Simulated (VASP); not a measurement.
The system is HgS.

```
Hg S
1.0
     0.00000    2.92585    2.92585
     2.92585    0.00000    2.92585
     2.92585    2.92585    0.00000
Hg S
1 1
Direct
  0.00000 0.00000 0.00000
  0.75000 0.75000 0.75000
```

Measurements of this composition are mostly on another form, of space group No. 152.

* Program: VASP 6.6.1
* Task: relaxation of cell and atoms
* Functional: PW91
* Potentials or basis: VASP PAW PBE potentials, release 64 (Hg, S)
* Cutoff: 600 eV
* k mesh: 8 × 8 × 8
* Occupations: fermi-dirac, width 0.05 eV
* Spin: no spin polarisation

At the start: pressure 4.9 GPa; volume 25.05 Å³/atom.

Task: How do energy, volume and symmetry change on relaxing?

Result: Over 3 steps the energy falls by 28.0 meV/atom and the volume is 27.05 Å³/atom (+8.0 %); space group F-43m (No. 216, to 0.05 Å).

Step by step:
| step | energy change (eV) | largest force (eV/Å) | pressure (GPa) | volume (Å³) |
| --- | --- | --- | --- | --- |
| 1 | 0.0000 | 0.0000 | 4.87 | 50.09 |
| 2 | -0.0481 | 0.0000 | -1.45 | 55.82 |
| 3 | -0.0560 | 0.0000 | 0.03 | 54.10 |

Final structure:
```xyz
2
Lattice="0.0000 3.0018 3.0018 3.0018 0.0000 3.0018 3.0018 3.0018 0.0000" Properties=species:S:1:pos:R:3 pbc="T T T"
Hg    0.0000    0.0000    0.0000
S     4.5027    4.5027    4.5027
```

Caveat: the PAW data sets were made with another functional, which shifts forces and pressure a little.

Time and hardware: the PW91 cell relaxation behind this (2 atoms in its input) took 38 s of wall time on one MPI rank of Intel Xeon Platinum 8488C (Sapphire Rapids). Launch command: `mpirun -np 1 vasp_std > vasp.out`. The host was shared with other jobs, which can slow a run.
